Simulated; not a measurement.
All numbers below come from DFT PBE, scalar-relativistic, plane waves, PAW. Settings: cutoff 420 eV, Γ-centred meshes spaced at most about 0.3 Å⁻¹, and about 0.25 Å⁻¹ or finer for metals (2π included), Gaussian smearing. No spin polarisation.

Each guess is relaxed in cell and atoms at zero pressure, on a coarse mesh first where it starts far from rest and then on a converged one. The steps can't lower the symmetry of the start, but it can rise. Energies are static (0 K, no zero-point motion).

Two unrelaxed guesses for Sc2Al:

A.

```yaml
crystal:
  lattice:
    - [1.91170, -2.71156, 0.00000]
    - [1.91170, 2.71156, 0.00000]
    - [0.00000, 0.00000, 6.22051]
  atoms:
    - { symbol: Sc, position: [0.50000, 0.50000, 0.69456] }
    - { symbol: Sc, position: [0.50000, 0.50000, 0.30544] }
    - { symbol: Al, position: [0.00000, 0.00000, 0.50000] }
```

B.

```yaml
crystal:
  lattice:
    - [1.46190, -7.59625, 0.00000]
    - [1.46190, 7.59625, 0.00000]
    - [0.00000, 0.00000, 4.73015]
  atoms:
    - { symbol: Sc, position: [0.94444, 0.05556, 0.25000] }
    - { symbol: Sc, position: [0.61111, 0.38889, 0.25000] }
    - { symbol: Sc, position: [0.38889, 0.61111, 0.75000] }
    - { symbol: Sc, position: [0.05556, 0.94444, 0.75000] }
    - { symbol: Al, position: [0.27778, 0.72222, 0.25000] }
    - { symbol: Al, position: [0.72222, 0.27778, 0.75000] }
```

**Question.** Do they relax into the same structure? If not, which is lower?

**Answer.** No. B ends lower, by 198 meV/atom. A: Cmmm at 21.5 Å³/atom → P4/mmm at 22.4 Å³/atom; B: Cmcm at 17.5 Å³/atom → I4/mmm at 21.3 Å³/atom. Counting all near atoms (those within 1.25 times the shortest distance at each site), the end of A has Sc 9, Al 12 and the end of B has Sc 12, Al 12. End of A. Conventional cell: a = 3.060 Å, c = 7.164 Å. Around Sc lie 4 Al at 2.93 Å and 5 Sc at 3.06–3.21 Å; around Al lie 8 Sc at 2.93 Å and 4 Al at 3.06 Å. End of B. Conventional cell: a = 3.169 Å, c = 12.729 Å. Sc has 4 Al at 2.98 Å and 8 Sc at 3.17–3.31 Å; Al is surrounded by 8 Sc at 2.98 Å and 4 Al at 3.17 Å.

Cells without such a test can be saddle points. Shaken at random and relaxed again, the end of B came back. Neither end is the lowest form computed: that has the Ni2In type, space group P6_3/mmc (No. 194), is reached from a Materials Project cell and lies 43 meV/atom below the better end. Some structure types and database cells were kept out of the candidates from the start, so a known form may be missing.
